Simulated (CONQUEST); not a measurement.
An input for CONQUEST 1.3 (BaFeO3):

File Conquest_input:

```
IO.Title BaFeO3
IO.Coordinates coords.dat
IO.FractionalAtomicCoords F
IO.Iprint 2
IO.Iprint_init 1
General.NumberOfSpecies 3
General.PseudopotentialType hamann
General.DistanceUnits A
General.DFT_D2 T
AtomMove.TypeOfRun scf
AtomMove.FullStress T
Grid.GridCutoff 120
DM.SolutionMethod diagon
Diag.MPMesh T
Diag.GammaCentred T
Diag.MPMeshX 3
Diag.MPMeshY 3
Diag.MPMeshZ 3
Diag.kT 0.00367493
minE.SCTolerance 1e-6
SC.MaxIters 75
IO.AtomChargeOutput T
Spin.SpinPolarised T
Spin.FixSpin F
SC.LinearMixingFactor 0.3
SC.MaxPulay 8
%block ChemicalSpeciesLabel
1 137.330 Ba
2 55.850 Fe
3 16.000 O
%endblock
```

coords.dat

```
    4.0200000000     0.0000000000     0.0000000000
    0.0000000000     4.0200000000     0.0000000000
    0.0000000000     0.0000000000     4.0200000000
5
  4.0119519600   0.0015155400   3.9492640800 1 T T T
  1.9758661800   1.9074377400   1.9806540000 2 T T T
  2.0698537800   3.9973714200   1.9587249000 3 T T T
  2.0241021600   1.9536958800   3.8981256600 3 T T T
  4.0128645000   1.9866518400   1.9709175600 3 T T T
```

Potentials or basis: PseudoDojo NC PBE, SZP, grid cutoff 120 Ha.

Command:

```console
$ Conquest
```

How does this run end?

The run stopped without a result. It printed:

Output:

```text
Simulation cell dimensions:     4.0200 A  x     4.0200 A  x     4.0200 A

      Atomic coordinates (A )
         Atom         X         Y         Z  Species
            1    7.5815    0.0029    7.4630        1
            2    3.7338    3.6045    3.7429        2
            3    3.9115    7.5539    3.7015        3
            4    3.8250    3.6920    7.3664        3
            5    7.5832    3.7542    3.7245        3

[... 43 lines left out ...]

           greatest ang. mom. for making density from PAOs:  2
    Minimum blocs/proc is     1000. Maximum blocs/proc is     1000
    set_atom_dens: In set_atomic_density, electrons (spin=1):      22.000000000000
    set_atom_dens: In set_atomic_density, electrons (spin=2):      22.000000000000
 matrix_size & matrix_size_padH =           53          53

    Screened ion int: energy:    -160.605383058750 Ha

  Error in process    1
  control: Runtype not specified !

MPI_ABORT
```

Cost: the PBE+D2 single point behind this lasted 7.3 s of wall time on one thread of Intel Xeon Platinum 8488C (Sapphire Rapids). The host was shared with other jobs, which can slow a run.
